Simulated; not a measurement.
# CsPbCl3 (Pm-3m): further runs

The runs below take CsPbCl3 through single point, equation of state, with PBE.

Everything below comes from runs of the program. Logs are shortened: lines on timing, memory, paths and dates and some standing lists are left out, and cuts for length are marked.

## 1. Starting point

It takes space group Pm-3m (No. 221, cubic). The conventional cell has a = 5.605 Å, b = 5.605 Å, c = 5.605 Å, α = 90.00°, β = 90.00°, γ = 90.00°. Pb (site symmetry m-3m) has 6 Cl at 2.80 Å as nearest neighbours. Around Cs (site symmetry m-3m) lie 12 Cl at 3.96 Å. Cl (site symmetry 4/mmm) has 2 Pb at 2.80 Å as nearest neighbours.

## 2. Single point, PBE, 33.10 Å³/atom (volume scaled by 0.94)

Input file input.yaml:

```yaml
crystal:
  lattice:
    - [5.4905801394, 0.0, 0.0]
    - [0.0, 5.4905801394, 0.0]
    - [0.0, 0.0, 5.4905801394]
  atoms:
    - { symbol: Pb, position: [0.5, 0.5, 0.5] }
    - { symbol: Cs, position: [0.0, 0.0, 0.0] }
    - { symbol: Cl, position: [0.5, 0.0, 0.5] }
    - { symbol: Cl, position: [0.0, 0.5, 0.5] }
    - { symbol: Cl, position: [0.5, 0.5, 0.0] }
hamiltonian:
  xc: pbe
  pseudopotentials: { kind: nc, source: spms }
kpoints:
  mp_grid: { grid: [5, 5, 5] }
scf:
  occupations: { method: fermi_dirac, width: 0.05 }
output:
  forces: true
  stress: true
  eigenvalues: true
```

Potentials or basis: SPMS NC.

Command:

```bash
dft run input.yaml --threads 2 --pin off --max-ram 5120MiB --backend cpu --events-out ev --progress --plain --runs-dir out
```

Standard output:

```text
Warning: RAYON_NUM_THREADS=2 ignored (pool sized by the plan → 2); use --threads N
Engine: dft, x86_64-unknown-linux-gnu
Pseudopotentials: kind: nc
Pseudopotential: Pb, nc, valence charge 14, recommended cutoff 380.959407443832 eV (normal), Pb.nc.paw
Pseudopotential: Cs, nc, valence charge 9, recommended cutoff 408.17079368981996 eV (normal), Cs.nc.paw
Pseudopotential: Cl, nc, valence charge 7, recommended cutoff 544.22772491976 eV (normal), Cl.nc.paw
Functional definition: PBE
  parameter kappa = 0.804
  parameter beta = 0.06672455060314922
  exchange = pbe_x(kappa = kappa, mu = beta*pi^2/3)
  correlation = pbe_c(beta = beta)
Crystal: 5 atoms, lattice volume = 165.522 Å³
Basis set: ecut = 544.22772491976 eV, 4801 PW (Γ), exchange–correlation on 90×90×90 points (8 copies of the dense FFT grid, shifted against one another)
Bands: 27, of which v1, the nominal top of the filled ones, is band 22 counted from 1 (21 counted from 0)
Symmetry: 48 space group operations
Space group: Pm-3m (ITA 221), of the structure as read, at distance tolerance 5.5e-5 Å
k-points: 10 of 125
Non-local potential: Pb, projectors of the file, l = 0: 2, l = 1: 2, l = 2: 2
Non-local potential: Cs, projectors of the file, l = 0: 2, l = 1: 2, l = 2: 2, l = 3: 2
Non-local potential: Cl, projectors of the file, l = 0: 2, l = 1: 2, l = 2: 2
Initial density: superposition of atomic densities (chi_scale 0.1, normalization cell, long waves kept (reshape's long-wave potential 0.00 eV rms))
Initial wavefunctions: pseudopotential atomic-orbital guess
Functional: x = pbe(κ = 0.804, μ = 0.2195149727645171), c = pbe(β = 0.06672455060314922)
SCF iter   1: F=—  HF=-3689.073882 eV  |F-HF|=—  |Δ(HF+E_count)|=         —  Δρ=2.32e-2  dr2=2.15e0  ethr=3.10e-3  ⟨swp⟩=7.4  Hψ=1487  notcnv=0
preconditioner: auto → Resta (q_TF=auto, 2.188 Å⁻¹)  ε∞=3.1  [insulator: Δε(μ)=2.298 eV  Ē_g=12.886 eV  σ=0.050 eV  W_gap=1.00  n_scr=26 (ndim 8)  ℏωp=18.7 eV  f_vac=0.008  D(μ)=0.00/eV (n_scr^D=0)  ε∞_Penn≈3.1]
SCF iter   2: F=—  HF=-3688.346188 eV  |F-HF|=—  |Δ(HF+E_count)|=   7.28e-1  Δρ=1.12e-2  dr2=6.96e-1  ethr=3.10e-3  ⟨swp⟩=3.2  Hψ=556  notcnv=0  defer=8
SCF iter   3: F=—  HF=-3688.006757 eV  |F-HF|=—  |Δ(HF+E_count)|=   3.39e-1  Δρ=2.90e-3  dr2=3.45e-2  ethr=1.58e-3  ⟨swp⟩=4.4  Hψ=684  notcnv=0  defer=8
SCF iter   4: F=—  HF=-3688.000620 eV  |F-HF|=—  |Δ(HF+E_count)|=   6.14e-3  Δρ=1.21e-3  dr2=2.89e-3  ethr=7.85e-5  ⟨swp⟩=3.5  Hψ=542  notcnv=0  defer=9
SCF iter   5: F=—  HF=-3688.001453 eV  |F-HF|=—  |Δ(HF+E_count)|=   8.33e-4  Δρ=1.70e-4  dr2=3.45e-5  ethr=6.57e-6  ⟨swp⟩=2.0  Hψ=520  notcnv=0  defer=9
SCF iter   6: F=—  HF=-3688.001473 eV  |F-HF|=—  |Δ(HF+E_count)|=   2.02e-5  Δρ=3.51e-5  dr2=2.65e-6  ethr=7.84e-8  ⟨swp⟩=2.0  Hψ=485  notcnv=0  defer=9
SCF iter   7: F=-3688.001475 eV  HF=-3688.001475 eV  |F-HF|=2.82e-8  |Δ(HF+E_count)|=   1.55e-6  Δρ=5.06e-6  dr2=3.04e-8  ethr=2.27e-10  ⟨swp⟩=12.6  Hψ=2155  notcnv=0
SCF 1 converged in 7 iterations: F = -3688.001475 eV  dr2 = 3.04e-8
SCF converged after 7 iterations
Free energy (F): -3688.001475 eV
Harris-Foulkes:  -3688.001475 eV  (|F-HF|=2.82e-8)
Internal energy: -3688.001475 eV  (E = F + TS)
E sigma→0 (E₀):  -3688.001475 eV
Fermi energy:    6.101167 eV
--- Per-component energies (eV) ---
  E_band       = -195.328131
  E_kinetic    = 1285.160072
  E_local      = -2297.732168  (includes V_loc(G=0)·N_el)
  E_nonlocal   = -82.455034
  E_hartree    = 813.248403
  E_xc         = -976.421751
  E_vxc        = -726.799069  (∫ρ·V_xc dr)
  E_ewald      = -2429.800997
  E_smearing   = -0.000000  (= −TS)
  E_closure    = -0.000000  (closes the sum)
  Σ components = -3688.001475   (vs F -3688.001475, Δ=0.00e0)
--- Forces (eV/Å), atoms counted from 1 ---
  atom   1  Pb     0.00000000    -0.00000000    -0.00000000
  atom   2  Cs    -0.00000000     0.00000000     0.00000000
  atom   3  Cl     0.00000000    -0.00000000     0.00000000
  atom   4  Cl     0.00000000     0.00000000     0.00000000
  atom   5  Cl     0.00000000     0.00000000    -0.00000000
  max |Σ_I F_I| component: 5.07e-29 eV/Å
--- Stress (GPa, compression-positive) ---
        3.762629       0.000000       0.000000
        0.000000       3.762629       0.000000
       -0.000000       0.000000       3.762629
  P = ⅓ Tr σ = 3.7626 GPa (37.626 kbar)
--- Band table (eV; the first three rows and the last of 10) ---
  k-point 0: bands = ["-16.2926", "-11.7677", "-11.7677", "-11.4182", "-11.4182", "-11.4182", "-10.3878", "-9.2896", "-9.2896", "-3.1124", "-3.1124", "-3.1124", "-1.3588", "0.1006", "0.1006", "0.1006", "2.2609", "2.2609", "2.2609", "2.4016", "2.4016", "2.4016", "8.4420", "9.2363", "9.2363", "10.1759", "10.1759"]
  k-point 1: bands = ["-16.2914", "-11.7676", "-11.7196", "-11.4190", "-11.4190", "-11.4182", "-10.3311", "-9.4336", "-9.2887", "-3.1020", "-3.1016", "-3.1016", "-1.9551", "0.1247", "0.1247", "1.0096", "2.2132", "2.2240", "2.2240", "2.3564", "2.3564", "2.4610", "8.8357", "9.5344", "9.5380", "10.3161", "10.3798"]
  k-point 2: bands = ["-16.2896", "-11.7673", "-11.6388", "-11.4202", "-11.4202", "-11.4182", "-10.1429", "-9.7664", "-9.2872", "-3.0857", "-3.0838", "-3.0838", "-2.4611", "0.1648", "0.1648", "1.6228", "2.1390", "2.1716", "2.1716", "2.2767", "2.2767", "3.2345", "8.6545", "9.6767", "10.1197", "10.4221", "10.6159"]
  k-point 9: bands = ["-16.2851", "-11.5403", "-11.5403", "-11.4222", "-11.4222", "-11.4221", "-9.9415", "-9.8229", "-9.8229", "-4.0443", "-3.1678", "-3.1678", "-3.1499", "1.6158", "1.6940", "1.6940", "1.9688", "1.9688", "2.6537", "2.6537", "2.6894", "4.7150", "7.5224", "7.5224", "7.7397", "10.3105", "10.7616"]
```

Run time: 2.2 s. Hardware: 2 threads of Intel Xeon Platinum 8259CL at 2.50GHz (Skylake/Cascade Lake), shared host; peak memory 0.47 GiB.

What came out:

- Free energy: -3688.0015 eV
- Pressure: 3.8 GPa
- Band gap on the k mesh: 2.81 eV, direct

Caveat: odd divisions of the mesh miss points on the zone boundary, where band edges often lie, so the gap on the mesh can be too wide; spin-orbit coupling is left out, which as a rule narrows the gap of such compounds by several tenths of an eV.

## 3. Single point, PBE, 33.81 Å³/atom (volume scaled by 0.96)

Edit input.yaml of step 2 so:

```diff
@@ -2,5 +2,5 @@
   lattice:
-    - [5.4905801394, 0.0, 0.0]
-    - [0.0, 5.4905801394, 0.0]
-    - [0.0, 0.0, 5.4905801394]
+    - [5.5292474706, 0.0, 0.0]
+    - [0.0, 5.5292474706, 0.0]
+    - [0.0, 0.0, 5.5292474706]
   atoms:
@@ -22 +22,5 @@
   eigenvalues: true
+  write_density: true
+  write_potential: true
+  elf: true
+  volumetric_format: npy
```

Potentials or basis: SPMS NC.

Command:

```bash
dft run input.yaml --threads 2 --pin off --max-ram 5120MiB --backend cpu --events-out ev --progress --plain --runs-dir out
```

Wall time 2.6 s (2 threads of Intel Xeon Platinum 8259CL at 2.50GHz (Skylake/Cascade Lake), shared host); peak memory 0.48 GiB.

Results (log left out):

- Free energy: -3688.0756 eV
- Pressure: 3.0 GPa
- Band gap on the k mesh: 2.86 eV, direct

Caveat: odd divisions of the mesh miss points on the zone boundary, where band edges often lie, so the gap on the mesh can be too wide; spin-orbit coupling is left out, which as a rule narrows the gap of such compounds by several tenths of an eV.

## 4. Single point, PBE, 34.51 Å³/atom (volume scaled by 0.98)

Edit input.yaml of step 3 so:

```diff
@@ -2,5 +2,5 @@
   lattice:
-    - [5.5292474706, 0.0, 0.0]
-    - [0.0, 5.5292474706, 0.0]
-    - [0.0, 0.0, 5.5292474706]
+    - [5.5673814169, 0.0, 0.0]
+    - [0.0, 5.5673814169, 0.0]
+    - [0.0, 0.0, 5.5673814169]
   atoms:
@@ -22,5 +22 @@
   eigenvalues: true
-  write_density: true
-  write_potential: true
-  elf: true
-  volumetric_format: npy
```

Command:

```bash
dft run input.yaml --threads 2 --pin off --max-ram 5120MiB --backend cpu --events-out ev --progress --plain --runs-dir out
```

It took 2 s on 2 threads of Intel Xeon Platinum 8259CL at 2.50GHz (Skylake/Cascade Lake), shared host; peak memory 0.47 GiB.

It converged, with:

```yaml
Free_energy: -3688.1337 eV
Pressure: 2.3 GPa
Band_gap_on_the_k_mesh: 2.91 eV, direct
```

Caveat: odd divisions of the mesh miss points on the zone boundary, where band edges often lie, so the gap on the mesh can be too wide; spin-orbit coupling is left out, which as a rule narrows the gap of such compounds by several tenths of an eV.

## 5. Single point, PBE, 35.22 Å³/atom

Edit input.yaml of step 4 so:

```diff
@@ -2,5 +2,5 @@
   lattice:
-    - [5.5673814169, 0.0, 0.0]
-    - [0.0, 5.5673814169, 0.0]
-    - [0.0, 0.0, 5.5673814169]
+    - [5.605, 0.0, 0.0]
+    - [0.0, 5.605, 0.0]
+    - [0.0, 0.0, 5.605]
   atoms:
```

Command:

```bash
dft run input.yaml --threads 2 --pin off --max-ram 5120MiB --backend cpu --events-out ev --progress --plain --runs-dir out
```

Wall time 2 s (2 threads of Intel Xeon Platinum 8259CL at 2.50GHz (Skylake/Cascade Lake), shared host); peak memory 0.48 GiB.

It converged, with:

* Free energy: -3688.1776 eV
* Pressure: 1.7 GPa
* Band gap on the k mesh: 2.96 eV, direct

Caveat: odd divisions of the mesh miss points on the zone boundary, where band edges often lie, so the gap on the mesh can be too wide; spin-orbit coupling is left out, which as a rule narrows the gap of such compounds by several tenths of an eV.

## 6. Single point, PBE, 35.92 Å³/atom (volume scaled by 1.02)

Edit input.yaml of step 5 so:

```diff
@@ -2,5 +2,5 @@
   lattice:
-    - [5.605, 0.0, 0.0]
-    - [0.0, 5.605, 0.0]
-    - [0.0, 0.0, 5.605]
+    - [5.6421202871, 0.0, 0.0]
+    - [0.0, 5.6421202871, 0.0]
+    - [0.0, 0.0, 5.6421202871]
   atoms:
@@ -22 +22,5 @@
   eigenvalues: true
+  write_density: true
+  write_potential: true
+  elf: true
+  volumetric_format: npy
```

Potentials or basis: SPMS NC.

Command:

```bash
dft run input.yaml --threads 2 --pin off --max-ram 5120MiB --backend cpu --events-out ev --progress --plain --runs-dir out
```

It took 2.7 s on 2 threads of Intel Xeon Platinum 8259CL at 2.50GHz (Skylake/Cascade Lake), shared host; peak memory 0.48 GiB.

The run converged. Its results:

| Item | Value |
| --- | --- |
| Free energy | -3688.2084 eV |
| Pressure | 1.1 GPa |
| Band gap on the k mesh | 3.00 eV, direct |

Caveat: odd divisions of the mesh miss points on the zone boundary, where band edges often lie, so the gap on the mesh can be too wide; spin-orbit coupling is left out, which as a rule narrows the gap of such compounds by several tenths of an eV.

## 7. Single point, PBE, 36.63 Å³/atom (volume scaled by 1.04)

Edit input.yaml of step 6 so:

```diff
@@ -2,5 +2,5 @@
   lattice:
-    - [5.6421202871, 0.0, 0.0]
-    - [0.0, 5.6421202871, 0.0]
-    - [0.0, 0.0, 5.6421202871]
+    - [5.6787584584, 0.0, 0.0]
+    - [0.0, 5.6787584584, 0.0]
+    - [0.0, 0.0, 5.6787584584]
   atoms:
@@ -22,5 +22 @@
   eigenvalues: true
-  write_density: true
-  write_potential: true
-  elf: true
-  volumetric_format: npy
```

Command:

```bash
dft run input.yaml --threads 2 --pin off --max-ram 5120MiB --backend cpu --events-out ev --progress --plain --runs-dir out
```

Wall time 2.3 s (2 threads of Intel Xeon Platinum 8259CL at 2.50GHz (Skylake/Cascade Lake), shared host); peak memory 0.48 GiB.

The run converged. Its results:

```yaml
Free_energy: -3688.2277 eV
Pressure: 0.6 GPa
Band_gap_on_the_k_mesh: 3.04 eV, direct
```

Caveat: odd divisions of the mesh miss points on the zone boundary, where band edges often lie, so the gap on the mesh can be too wide; spin-orbit coupling is left out, which as a rule narrows the gap of such compounds by several tenths of an eV.

## 8. Single point, PBE, 37.33 Å³/atom (volume scaled by 1.06)

Edit input.yaml of step 7 so:

```diff
@@ -2,5 +2,5 @@
   lattice:
-    - [5.6787584584, 0.0, 0.0]
-    - [0.0, 5.6787584584, 0.0]
-    - [0.0, 0.0, 5.6787584584]
+    - [5.7149298697, 0.0, 0.0]
+    - [0.0, 5.7149298697, 0.0]
+    - [0.0, 0.0, 5.7149298697]
   atoms:
```

Command:

```bash
dft run input.yaml --threads 2 --pin off --max-ram 5120MiB --backend cpu --events-out ev --progress --plain --runs-dir out
```

Run time: 2.2 s. Hardware: 2 threads of Intel Xeon Platinum 8259CL at 2.50GHz (Skylake/Cascade Lake), shared host; peak memory 0.48 GiB.

Results (log left out):

```yaml
Free_energy: -3688.2365 eV
Pressure: 0.2 GPa
Band_gap_on_the_k_mesh: 3.08 eV, direct
```

Caveat: odd divisions of the mesh miss points on the zone boundary, where band edges often lie, so the gap on the mesh can be too wide; spin-orbit coupling is left out, which as a rule narrows the gap of such compounds by several tenths of an eV.

## 9. Equation of state, PBE

Potentials or basis: SPMS NC.

No new run: the results of the series are fitted here.

Results:

```
Equilibrium volume : 37.63 Å³/atom (rough: see the caveat)
Bulk modulus       : 22 GPa (rough)
```

Energy against volume, from the lowest point:
```
volume (Å³/atom)  energy (meV/atom)
          33.104              47.00
          33.809              32.17
          34.513              20.55
          35.217              11.78
          35.922               5.62
          36.626               1.76
          37.330               0.00
```

Caveat: the minimum lies near or beyond the end of the volumes run.
